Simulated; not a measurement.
Crystal: NdH2.

```
Nd H
1.0
     0.00000    2.73500    2.73500
     2.73500    0.00000    2.73500
     2.73500    2.73500    0.00000
Nd H
1 2
Direct
  0.00000 0.00000 0.00000
  0.75000 0.75000 0.75000
  0.25000 0.25000 0.25000
```

A run of the program on this cell left the log below. Logs are shortened: lines on timing, memory, paths and dates and some standing lists are left out, and cuts for length are marked.

```text
Warning: RAYON_NUM_THREADS=2 ignored (pool sized by the plan → 2); use --threads N
band count auto-derived: 17 (N_el = 16.0; filled up to band 8; 12 by the electrons, moments and atoms)
Engine: dft, aarch64-unknown-linux-gnu
Pseudopotentials: kind: paw
Pseudopotential: Nd, paw, valence charge 14, recommended cutoff 420 eV (normal), Nd.paw
Pseudopotential: H, paw, valence charge 1, recommended cutoff 420 eV (normal), H.paw
Functional definition: PBE
  parameter kappa = 0.804
  parameter beta = 0.06672455060314922
  exchange = pbe_x(kappa = kappa, mu = beta*pi^2/3)
  correlation = pbe_c(beta = beta)
Crystal: 3 atoms, lattice volume = 40.917 Å³
Basis set: ecut = 420 eV, 821 PW (Γ), exchange–correlation on 54×54×54 points (8 copies of the dense FFT grid, shifted against one another)
Bands: 17, of which v1, the nominal top of the filled ones, is band 8 counted from 1 (7 counted from 0)
Symmetry: 48 space group operations
Space group: Fm-3m (ITA 225), of the structure as read, at distance tolerance 3.4e-5 Å
k-points: 29 of 512
Non-local potential: Nd, projectors of the file, l = 0: 3, l = 1: 2, l = 2: 2, l = 3: 3
Non-local potential: H, projectors of the file, l = 0: 2, l = 1: 1
PAW form: soft (Blöchl's): semilocal exchange-correlation on the pseudo side does not see the compensation charge
PAW one-centre angular grid: Nd, 590 points (default); XC on 64 Gauss nodes
PAW one-centre angular grid: H, 110 points (default); XC on 64 Gauss nodes
Initial density: superposition of atomic densities (neutral atoms: chi_scale 0, normalization atom), corrected by the library's trained network
Initial wavefunctions: pseudopotential atomic-orbital guess
Functional: x = pbe(κ = 0.804, μ = 0.2195149727645171), c = pbe(β = 0.06672455060314922)
SCF iter   1: F=—  HF=-7362.608598 eV  |F-HF|=—  |Δ(HF+E_count)|=         —  Δρ=9.20e-3  dr2=1.31e-2  ethr=1.77e-3  ⟨swp⟩=5.8  Hψ=2206  notcnv=0
preconditioner: auto → Kerker (q_TF=auto, 2.333 Å⁻¹)  [metal: Δε(μ)=0.002 eV  Ē_g=11.397 eV  σ=0.050 eV  W_gap=0.01  n_scr=14 (ndim 8)  ℏωp=21.7 eV  f_vac=0.000  D(μ)=28.03/eV (n_scr^D=940)]
SCF iter   2: F=—  HF=-7362.619206 eV  |F-HF|=—  |Δ(HF+E_count)|=   1.06e-2  Δρ=7.29e-3  dr2=5.52e-3  ethr=8.20e-5  ⟨swp⟩=1.1  Hψ=729  notcnv=0
SCF iter   3: F=—  HF=-7362.634365 eV  |F-HF|=—  |Δ(HF+E_count)|=   1.52e-2  Δρ=2.76e-3  dr2=5.40e-4  ethr=3.45e-5  ⟨swp⟩=1.1  Hψ=496  notcnv=0
SCF iter   4: F=—  HF=-7362.635679 eV  |F-HF|=—  |Δ(HF+E_count)|=   1.31e-3  Δρ=5.42e-4  dr2=5.95e-5  ethr=3.37e-6  ⟨swp⟩=2.0  Hψ=718  notcnv=0
SCF iter   5: F=—  HF=-7362.635651 eV  |F-HF|=—  |Δ(HF+E_count)|=   2.86e-5  Δρ=1.12e-4  dr2=4.27e-6  ethr=3.72e-7  ⟨swp⟩=1.0  Hψ=492  notcnv=0
SCF iter   6: F=—  HF=-7362.635651 eV  |F-HF|=—  |Δ(HF+E_count)|=   6.38e-7  Δρ=5.91e-5  dr2=1.24e-6  ethr=2.67e-8  ⟨swp⟩=2.8  Hψ=789  notcnv=0
SCF iter   7: F=—  HF=-7362.635652 eV  |F-HF|=—  |Δ(HF+E_count)|=   1.51e-7  Δρ=1.63e-5  dr2=4.99e-8  ethr=6.25e-10  ⟨swp⟩=4.1  Hψ=1799  notcnv=0
SCF iter   8: F=-7362.635652 eV  HF=-7362.635652 eV  |F-HF|=8.65e-9  |Δ(HF+E_count)|=   4.57e-8  Δρ=6.02e-6  dr2=1.28e-8  ethr=3.12e-10  ⟨swp⟩=3.2  Hψ=1261  notcnv=0
SCF 1 converged in 8 iterations: F = -7362.635652 eV  dr2 = 1.28e-8
  greatest PAW one-centre occupation: 0.984 electrons in one spin orbital (limit 2), on the Nd atom at site 0 (counted from 0), in its partial waves of l = 0
SCF converged after 8 iterations
Free energy (F): -7362.635652 eV
Harris-Foulkes:  -7362.635652 eV  (|F-HF|=8.65e-9)
Internal energy: -7362.424200 eV  (E = F + TS)
E sigma→0 (E₀):  -7362.529926 eV
Entropy (-TS):   -0.211452 eV (-70.484 meV/atom)
Fermi energy:    10.020998 eV
--- Per-component energies (eV) ---
  E_band       = -39.330341
  E_kinetic    = 390.366722
  E_local      = -808.769688  (includes V_loc(G=0)·N_el)
  E_nonlocal   = 44.462516
  E_hartree    = 312.183060
  E_xc         = -244.555818
  E_vxc        = -268.270471  (∫ρ·V_xc dr)
  E_paw        = -5799.245175  (= ΣΔE_a)
  E_vpaw       = -21.479526  (= ΣTr[D̂ρ^β])
  E_aug_tail   = -0.002407  (compensation charges beyond the density's cutoff)
  E_ewald      = -1256.863409
  E_smearing   = -0.211452  (= −TS)
  E_closure    = 0.000000  (closes the sum)
  Σ components = -7362.635652   (vs F -7362.635652, Δ=0.00e0)
--- Forces (eV/Å), atoms counted from 1 ---
  atom   1  Nd    -0.00000000     0.00000000    -0.00000000
  atom   2  H      0.00000000    -0.00000000     0.00000000
  atom   3  H     -0.00000000    -0.00000000    -0.00000000
  max |Σ_I F_I| component: 5.42e-20 eV/Å
--- Stress (GPa, compression-positive) ---
       -2.871873      -0.000000       0.000000
       -0.000000      -2.871873       0.000000
       -0.000000      -0.000000      -2.871873
  P = ⅓ Tr σ = -2.8719 GPa (-28.719 kbar)
--- Band table (eV; the first three rows and the last of 29) ---
  k-point 0: bands = ["-26.9973", "-7.8895", "-7.8895", "-7.8895", "3.4103", "7.8170", "10.0996", "10.0996", "10.0996", "10.2329", "10.2329", "10.2329", "11.5312", "11.5312", "11.5312", "11.7051", "14.0322"]
  k-point 1: bands = ["-26.9864", "-8.0204", "-7.9039", "-7.9039", "3.7437", "7.4435", "10.0774", "10.1135", "10.1135", "10.1744", "10.1744", "10.2340", "10.7890", "11.7450", "11.7450", "13.2341", "13.8718"]
  k-point 2: bands = ["-26.9600", "-8.3184", "-7.9383", "-7.9383", "4.4787", "6.9191", "10.0314", "10.0754", "10.0754", "10.1696", "10.1696", "10.2366", "10.5071", "11.9473", "11.9473", "13.9733", "13.9733"]
  k-point 28: bands = ["-26.8975", "-8.4317", "-8.4317", "-8.1598", "6.3789", "6.3789", "9.6459", "9.9115", "10.0264", "10.0264", "10.2759", "10.3292", "10.3292", "10.3610", "12.8881", "15.7720", "16.7190"]
```

Task: Write the input and the command behind it.

Result: Single point with PBE, no spin polarisation. The files as run (others can give the same):

input.yaml
```yaml
crystal:
  lattice:
    - [0.0, 2.735, 2.735]
    - [2.735, 0.0, 2.735]
    - [2.735, 2.735, 0.0]
  atoms:
    - { symbol: Nd, position: [0.0, 0.0, 0.0] }
    - { symbol: H, position: [0.75, 0.75, 0.75] }
    - { symbol: H, position: [0.25, 0.25, 0.25] }
hamiltonian:
  xc: pbe
  pseudopotentials: { kind: paw }
kpoints:
  mp_grid: { grid: [8, 8, 8] }
scf:
  occupations: { method: fermi_dirac, width: 0.05 }
output:
  forces: true
  stress: true
  eigenvalues: true
```

Potentials or basis: built-in PAW.
Run with:
```bash
$ dft run input.yaml --threads 2 --pin off --max-ram 5632MiB --backend cpu --events-out ev --progress --plain --runs-dir out
```

Caveat: without U or exact exchange the f levels are misplaced, which can close gaps and shift moments and volumes.

The PBE single point behind this (3 atoms in its input) took 1.1 s of wall time on 2 threads of Arm Neoverse V2, with a peak memory of 0.3 GiB. The host was shared with other jobs. The program was a development build.
